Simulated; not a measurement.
# GdSe: two electronic states of one cell

Aim: solve GdSe (a database structure at a slightly changed volume) from each of its saved states, at one geometry and mesh, and see which is lowest and how they differ.

Program: an electronic-structure code. Level of theory: DFT, PBE, plane waves, PAW. These are calculated values, not measurements.

## 1. The cell

Symmetry: Fm-3m, No. 225, cubic system. The conventional cell has a = 5.783 Å, b = 5.783 Å, c = 5.783 Å, α = 90.00°, β = 90.00°, γ = 90.00°. Gd (site symmetry m-3m) is surrounded by 6 Se at 2.89 Å. Se (site symmetry m-3m) has 6 Gd at 2.89 Å as nearest neighbours.

The coordinates stand in the input below.

The states: A, Gd1 down, Gd2 up (collinear spin); B, Gd1 up, Gd2 up (collinear spin). Each run reads its own saved solution as saved_state.

## 2. Run from state A

Input file input.yaml:

```yaml
crystal:
  lattice:
    - [2.89130887, 5.78261774, 2.89130887]
    - [2.89130887, 0.0, 2.89130887]
    - [-2.89130887, 0.0, 2.89130887]
  atoms:
    - { symbol: Gd, position: [0.0, 0.0, 0.0] }
    - { symbol: Gd, position: [0.5, 0.0, 0.5] }
    - { symbol: Se, position: [0.0, 0.5, 0.5] }
    - { symbol: Se, position: [0.5, 0.5, 0.0] }
  symmetry: { detect: false, time_reversal: true }
kpoints:
  mp_grid: { grid: [6, 6, 6], shift: [0, 0, 0] }
  band_path:
    path:
      - [0.0, 0.0, 0.0]
      - [1.0, 0.0, 0.0]
      - [1.25, 0.25, 0.0]
      - [1.125, 0.375, -0.375]
      - [0.0, 0.0, 0.0]
      - [1.0, 0.5, 0.0]
      - [1.25, 0.25, -0.25]
      - [1.0, 0.0, 0.0]
    npoints: 20
magnetization:
  spin_polarized: true
scf:
  occupations: { method: fermi_dirac, width: 0.0153 }
  lower_state_search: "off"
  max_iter: 200
hamiltonian:
  pseudopotentials: { kind: paw }
  xc: pbe
basis:
  ecutwfc: 420
  fft_grid_basis: typed
output:
  forces: true
  stress: true
  eigenvalues: true
  bader: true
  populations: true
  elf: true
  write_potential: true
  volumetric_format: npy
  dos:
    e_range: [-12, 8]
    de: 0.05
    projected: { site_lists: { Gd: [Gd], Se: [Se] } }
checkpoint:
  read: saved_state
```

On the command line:

```sh
$ dft run input.yaml --threads 1 --pin off --max-ram 2560MiB --backend cpu --events-out ev --progress --plain --runs-dir out
```

The program printed:

```text
Warning: checkpoint.read: basis.xc_grid differs: saved 1, current 2 (points along each axis for each point of the dense box; where the key is left out runs that use forces, runs that use the stress, dielectric runs by a finite field, finite-displacement phonons, runs of phonons.displacement_patterns under a GGA or a meta-GGA, phonons by method: dfpt, dielectric runs by the response, runs on support functions, runs on PAW files under a meta-GGA or a hybrid on one, runs at kind: all_electron or under a hybrid on a GGA, runs under a text's formulas of a gradient, and runs on PAW files that evaluate rPW86 or Becke's exchange or LYP's correlation can take a finer level, which can go by the root key accuracy; a number is taken as typed: the saved number, typed, holds this deck to the state's level, where the deck is accepted there); the SCF iterates at this deck's level from the saved density; a trajectory continued from that state goes on on another energy surface; basis.xc_grid: 1, typed and accepted, keeps it on the saved one
Warning: RAYON_NUM_THREADS=1 ignored (pool sized by the plan → 1); use --threads N
Gd: projections on atomic orbitals take those of the free atom [Kr 4d10] 4f7 5s2 5p6 5d1 6s2, of charge +0.00 (hamiltonian.pseudopotentials.projection_atoms); the dataset's partial waves leave at most 2.5e-4 of an orbital's norm unspanned inside its sphere
Engine: dft, x86_64-unknown-linux-gnu
Pseudopotentials: kind: paw
Pseudopotential: Gd, paw, valence charge 18, recommended cutoff 420 eV (normal), Gd.paw
Pseudopotential: Se, paw, valence charge 16, recommended cutoff 420 eV (normal), Se.paw
Functional definition: PBE
  parameter kappa = 0.804
  parameter beta = 0.06672455060314922
  exchange = pbe_x(kappa = kappa, mu = beta*pi^2/3)
  correlation = pbe_c(beta = beta)
Crystal: 4 atoms, lattice volume = 96.682 Å³
Basis set: ecut = 420 eV, 1891 PW (Γ), exchange–correlation on 96×60×60 points (8 copies of the dense FFT grid, shifted against one another)
Bands: 46, of which v1, the nominal top of the filled ones, is band 34 counted from 1 (33 counted from 0)
Symmetry: 1 space group operations
k-points: 112 of 216 (time reversal used)
Non-local potential: Gd, projectors of the file, l = 0: 3, l = 1: 2, l = 2: 2, l = 3: 3
Non-local potential: Se, projectors of the file, l = 0: 2, l = 1: 2, l = 2: 3, l = 3: 1
PAW form: soft (Blöchl's): semilocal exchange-correlation on the pseudo side does not see the compensation charge
PAW one-centre angular grid: Gd, 590 points (default); XC on 64 Gauss nodes
PAW one-centre angular grid: Se, 590 points (default); XC on 64 Gauss nodes
Initial density: read from a saved state, or passed on in memory by an earlier SCF of this step, an earlier step, the calling program or the single point that the run made first
Initial wavefunctions: pseudopotential atomic-orbital guess
Functional: x = pbe(κ = 0.804, μ = 0.2195149727645171), c = pbe(β = 0.06672455060314922)
iter 1 solved again at ethr=8.70e-6 eV; its pass at ethr=3.10e-3 eV (dr2=5.92e-3 eV) is discarded
SCF iter   1: F=—  HF=-29609.988326 eV  |F-HF|=—  |Δ(HF+E_count)|=         —  Δρ=3.14e-3 (↑2.83e-3 ↓3.14e-3)  dr2=6.05e-3  dr2_m=4.06e-3  M=-0.000 μB ∫|m|=13.902 μB  β_m=0.30  ethr=8.70e-6  ⟨swp⟩=3.0  Hψ=57207  notcnv=0
preconditioner: auto → Kerker (q_TF=auto, 2.573 Å⁻¹)  [metal: Δε(μ)=0.022 eV  Ē_g=11.197 eV  σ=0.015 eV  W_gap=0.35  n_scr=28 (ndim 8)  ℏωp=25.1 eV  f_vac=0.000  D(μ)=3.08/eV (n_scr^D=20)]
spin=Collinear: Kerker preconditioning applied to the charge; magnetization (m = ρ↑ − ρ↓) channel mixes plain (no charge-response kernel on spin).
SCF iter   2: F=—  HF=-29610.015499 eV  |F-HF|=—  |Δ(HF+E_count)|=   2.72e-2  Δρ=2.13e-3 (↑1.92e-3 ↓2.13e-3)  dr2=2.92e-3  dr2_m=1.83e-3  M=-0.002 μB ∫|m|=13.888 μB  β_m=0.52  ethr=8.70e-6  ⟨swp⟩=2.7  Hψ=16198  notcnv=0
SCF iter   3: F=—  HF=-29610.042956 eV  |F-HF|=—  |Δ(HF+E_count)|=   2.75e-2  Δρ=1.71e-3 (↑9.46e-4 ↓1.71e-3)  dr2=4.60e-3  dr2_m=5.73e-4  M=0.010 μB ∫|m|=13.908 μB  β_m=0.42  ethr=4.30e-6  ⟨swp⟩=3.1  Hψ=19838  notcnv=0
SCF iter   4: F=—  HF=-29610.044210 eV  |F-HF|=—  |Δ(HF+E_count)|=   1.25e-3  Δρ=6.37e-4 (↑5.85e-4 ↓6.37e-4)  dr2=1.18e-3  dr2_m=1.20e-4  M=-0.013 μB ∫|m|=13.884 μB  β_m=0.39  ethr=4.30e-6  ⟨swp⟩=2.6  Hψ=18275  notcnv=0
SCF iter   5: F=—  HF=-29610.044213 eV  |F-HF|=—  |Δ(HF+E_count)|=   3.53e-6  Δρ=4.27e-4 (↑4.27e-4 ↓3.14e-4)  dr2=4.74e-4  dr2_m=3.74e-5  M=0.006 μB ∫|m|=13.883 μB  β_m=0.47  ethr=1.73e-6  ⟨swp⟩=2.0  Hψ=12057  notcnv=0
SCF iter   6: F=—  HF=-29610.044213 eV  |F-HF|=—  |Δ(HF+E_count)|=   5.20e-7  Δρ=1.59e-4 (↑1.59e-4 ↓1.15e-4)  dr2=8.49e-5  dr2_m=2.98e-6  M=0.002 μB ∫|m|=13.881 μB  β_m=0.64  ethr=6.97e-7  ⟨swp⟩=1.5  Hψ=10967  notcnv=0
SCF iter   7: F=—  HF=-29610.044198 eV  |F-HF|=—  |Δ(HF+E_count)|=   1.50e-5  Δρ=5.10e-5 (↑5.10e-5 ↓3.44e-5)  dr2=7.65e-6  dr2_m=3.51e-7  M=0.001 μB ∫|m|=13.880 μB  β_m=0.69  ethr=1.25e-7  ⟨swp⟩=2.3  Hψ=13788  notcnv=0
SCF iter   8: F=—  HF=-29610.044199 eV  |F-HF|=—  |Δ(HF+E_count)|=   1.47e-6  Δρ=1.84e-5 (↑1.84e-5 ↓1.45e-5)  dr2=5.83e-7  dr2_m=8.05e-8  M=-0.000 μB ∫|m|=13.881 μB  β_m=0.75  ethr=1.13e-8  ⟨swp⟩=2.5  Hψ=17791  notcnv=0
SCF iter   9: F=—  HF=-29610.044200 eV  |F-HF|=—  |Δ(HF+E_count)|=   3.04e-7  Δρ=1.62e-5 (↑1.62e-5 ↓1.17e-5)  dr2=4.51e-7  dr2_m=5.80e-8  M=-0.000 μB ∫|m|=13.881 μB  β_m=0.85  ethr=8.58e-10  ⟨swp⟩=2.0  Hψ=17881  notcnv=0
SCF iter  10: F=-29610.044200 eV  HF=-29610.044200 eV  |F-HF|=3.57e-8  |Δ(HF+E_count)|=   4.31e-8  Δρ=3.20e-6 (↑2.97e-6 ↓3.20e-6)  dr2=3.21e-8  dr2_m=3.19e-9  M=0.000 μB ∫|m|=13.881 μB  ethr=1.47e-10  ⟨swp⟩=7.3  Hψ=69970  notcnv=0
SCF 1 converged in 10 iterations: F = -29610.044200 eV  dr2 = 3.21e-8
NSCF: frozen V_eff on 141 k-points
SCF converged after 10 iterations
Magnetization: 0.0001 μB (34.0000 up, 34.0000 down)
Absolute magnetization: 13.8805 μB (∫|ρ↑−ρ↓|, with the PAW one-centre terms)
Spin contamination: 6.9215 ħ² per cell (⟨S²⟩ above its minimum at these occupations)
Per-site moments (μB) at R_I (Å): [(-6.806486084446535, 1.192664908875), (6.806548181605677, 1.192664908875), (0.010435951421907836, 1.192664908875), (-0.010435912146256955, 1.192664908875)]
Free energy (F): -29610.044200 eV
Harris-Foulkes:  -29610.044200 eV  (|F-HF|=3.57e-8)
Internal energy: -29610.041388 eV  (E = F + TS)
E sigma→0 (E₀):  -29610.042794 eV
Entropy (-TS):   -0.002812 eV (-0.703 meV/atom)
Fermi energy:    14.221853 eV
--- Per-component energies (eV) ---
  E_band       = -625.652062
  E_kinetic    = 1045.029949
  E_local      = -8341.845246  (includes V_loc(G=0)·N_el)
  E_nonlocal   = -601.059914
  E_hartree    = 3877.169781
  E_xc         = -676.922963
  E_vxc        = -705.302339  (∫ρ·V_xc dr)
  E_paw        = -16727.488397  (= ΣΔE_a)
  E_vpaw       = 223.182481  (= ΣTr[D̂ρ^β])
  E_aug_tail   = -0.001206  (compensation charges beyond the density's cutoff)
  E_ewald      = -8184.923391
  E_smearing   = -0.002812  (= −TS)
  E_closure    = 0.000000  (closes the sum)
  Σ components = -29610.044200   (vs F -29610.044200, Δ=0.00e0)
--- Forces (eV/Å), atoms counted from 1 ---
  atom   1  Gd    -0.00000001     0.00000006     0.00000003
  atom   2  Gd    -0.00000000    -0.00000003    -0.00000002
  atom   3  Se    -0.00000001    -0.00000001    -0.00000000
  atom   4  Se    -0.00000001     0.00000000     0.00000000
  max |Σ_I F_I| component: 3.20e-8 eV/Å
--- Stress (GPa, compression-positive) ---
        2.701779      -0.000002       0.000008
       -0.000002       2.766676      -0.000006
        0.000008      -0.000006       2.701775
  P = ⅓ Tr σ = 2.7234 GPa (27.234 kbar)
--- Band table (eV; the first three rows and the last of 224) ---
  k-point 0 ↑: bands = ["-34.5554", "-34.5533", "-34.5517", "-34.5503", "-34.5448", "-34.5415", "-34.5415", "-34.5411", "-34.5411", "-34.5394", "-31.2379", "-28.2301", "-8.8245", "-8.7612", "-8.7612", "-6.6528", "-6.5788", "-6.5788", "-0.6487", "-0.1295", "9.3184", "9.3184", "9.3716", "9.4708", "9.5565", "9.5565", "9.5722", "9.5875", "10.8270", "10.8270", "11.5260", "11.5609", "11.5609", "12.3304", "14.3737", "14.3737", "14.4293", "14.5621", "14.6534", "14.7325", "14.7325", "14.8491", "14.9370", "14.9370", "15.1449", "15.1993"]
  k-point 1 ↑: bands = ["-34.5554", "-34.5532", "-34.5517", "-34.5503", "-34.5448", "-34.5415", "-34.5415", "-34.5411", "-34.5411", "-34.5394", "-31.2369", "-28.2285", "-8.8192", "-8.8105", "-8.7540", "-6.6579", "-6.6508", "-6.5693", "-0.4607", "-0.0032", "9.2258", "9.3337", "9.3738", "9.4908", "9.5159", "9.5414", "9.5760", "9.5838", "10.0211", "10.5104", "10.5850", "10.9759", "11.2471", "13.1823", "14.2340", "14.4375", "14.6198", "14.6421", "14.6799", "14.7053", "14.7477", "14.7805", "15.0718", "15.2154", "15.4258", "16.4087"]
  k-point 2 ↑: bands = ["-34.5555", "-34.5530", "-34.5516", "-34.5504", "-34.5447", "-34.5415", "-34.5414", "-34.5412", "-34.5411", "-34.5393", "-31.2347", "-28.2254", "-8.9065", "-8.8087", "-8.7395", "-6.8076", "-6.6469", "-6.5500", "-0.0498", "0.2384", "8.6524", "8.8486", "9.3729", "9.3972", "9.4779", "9.5764", "9.5774", "9.5897", "9.6931", "9.7668", "9.9918", "10.1899", "10.6443", "14.2482", "14.3259", "14.4791", "14.6262", "14.6407", "14.6706", "14.7171", "15.1573", "15.2836", "15.5251", "15.9268", "16.4958", "17.1531"]
  k-point 111 ↓: bands = ["-34.5559", "-34.5527", "-34.5520", "-34.5508", "-34.5445", "-34.5416", "-34.5416", "-34.5411", "-34.5411", "-34.5391", "-31.2279", "-28.2165", "-8.8853", "-8.8853", "-8.7911", "-6.7426", "-6.7426", "-6.6273", "-0.1345", "-0.1246", "9.3637", "9.3637", "9.4393", "9.4509", "9.4765", "9.4765", "9.5562", "9.5562", "9.6067", "10.8388", "10.8764", "10.8764", "10.9211", "12.3494", "12.3494", "14.5831", "14.5831", "14.6795", "14.7533", "14.7533", "14.7679", "14.7750", "16.2978", "16.6591", "16.9146", "17.4244"]
--- Löwdin populations: 4 sites ---
  site symbol       q [e]    m [muB]
     0     Gd     17.7643    -6.9408
     1     Gd     17.7642     6.9409
     2     Se     16.1742     0.0118
     3     Se     16.1742    -0.0118
  spilling = 0.001810 (of n_electrons = 68.000000)
--- Bader charges: 4 sites ---
  site symbol  charge [e]  shift [e]    m [muB]
     0     Gd      1.4665     0.0000    -6.8789
     1     Gd      1.4665     0.0000     6.8789
     2     Se     -1.4665     0.0000    -0.0032
     3     Se     -1.4665     0.0000     0.0032
  estimated error of the sums over rays = 5.6e-4 e
```

Run time: 3 min. Hardware: 1 thread of Intel Xeon Platinum 8375C at 2.90GHz (Ice Lake), shared host; peak memory 1.1 GiB.

## 3. State A: levels and charges

States per cell by energy window, from dos.tsv and pdos.tsv (tetrahedra; eV from the Fermi level):

```
from    to  total    up  down  Gd d   Gd f  Se p
-7.0  -6.0   0.38  0.19  0.19  0.08   0.01  0.23
-6.0  -5.0   3.39  1.70  1.70  0.51   0.39  2.05
-5.0  -4.0  19.03  9.50  9.50  1.35  13.13  4.33
-4.0  -3.0   3.16  1.58  1.58  0.50   0.52  2.06
-3.0  -2.0   0.06  0.03  0.03  0.00   0.01  0.05
-2.0  -1.0   0.24  0.12  0.12  0.21   0.01  0.02
-1.0   0.0   1.93  0.96  0.96  1.12   0.61  0.11
```

The bands computed are complete only to about 1.0 eV above the Fermi level.

Gathered by element (positive charge: electrons given up): Löwdin charges also hold the electrons that the projection spills.

```
element  atoms  Bader charge (e)  Bader volume (Å³)  Löwdin charge (e)  Bader moment, size (μB)
     Gd      2             +1.47               18.5              +0.23                     6.88
     Se      2             -1.47               29.8              -0.18                     0.00
```

Löwdin charges rest on a small set of atomic orbitals that misses 0.2 % of the electrons, so they need not add up to the cell's charge and can differ from Bader's even in sign.

The main site moments: Gd1 down, Gd2 up.

[end of part 1 of 2]
